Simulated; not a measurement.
## Te2W: single point with HSE06 form with a typed share of exact exchange

Te2W, a slab with vacuum:

```
W Te
1.0
     3.56060    0.00000    0.00000
    -1.78030    3.08357    0.00000
     0.00000    0.00000   17.38239
W Te
1 2
Direct
  0.00000 0.00000 0.00000
  0.33333 0.66667 0.10317
  0.33333 0.66667 0.89683
```

* Program: an electronic-structure code
* Task: single point
* Functional: HSE06 form with a typed share of exact exchange
* Potentials or basis: built-in PAW
* Cutoff: 420 eV (not typed: the program's choice for these potentials)
* k mesh: 5 × 5 × 1
* Occupations: fermi-dirac, width 0.05 eV
* Spin: no spin polarisation

```
Largest force          : 0.320 eV/Å
Band gap on the k mesh : 2.20 eV, indirect (least direct gap 2.29 eV)
```

Forces in eV/Å, atoms in the order of the input:
```
W    0.000  0.000  0.000
Te   0.000  0.000 -0.320
Te   0.000  0.000  0.320
```

Stress tensor (GPa, compression positive):
```
-1.23  0.00  0.00
 0.00 -1.23  0.00
 0.00  0.00 -0.96
```

Levels at points of the mesh, in eV from the valence-band top:
```tsv
k point	band 19	band 20	band 21	band 22	band 23	band 24	band 25	band 26	band 27	band 28
(0.00, 0.00, 0.00)	-2.00	-1.97	-0.87	-0.87	-0.25	4.05	4.05	4.39	4.39	4.78
```

It took 17 s on 1 × NVIDIA H100 80GB HBM3 with 2 threads of AMD EPYC 7R13 Processor (Zen 3), with other jobs on the host, peak memory 2.2 GiB.

Caveat: odd divisions of the mesh miss points on the zone boundary, where band edges often lie, so the gap on the mesh can be too wide; spin-orbit coupling is left out, which moves the levels of the heavy elements; the PAW data sets come from PBE, with cores solved anew for the run's functional, which leaves a small shift of forces and pressure; the thresholds are loose for stress.
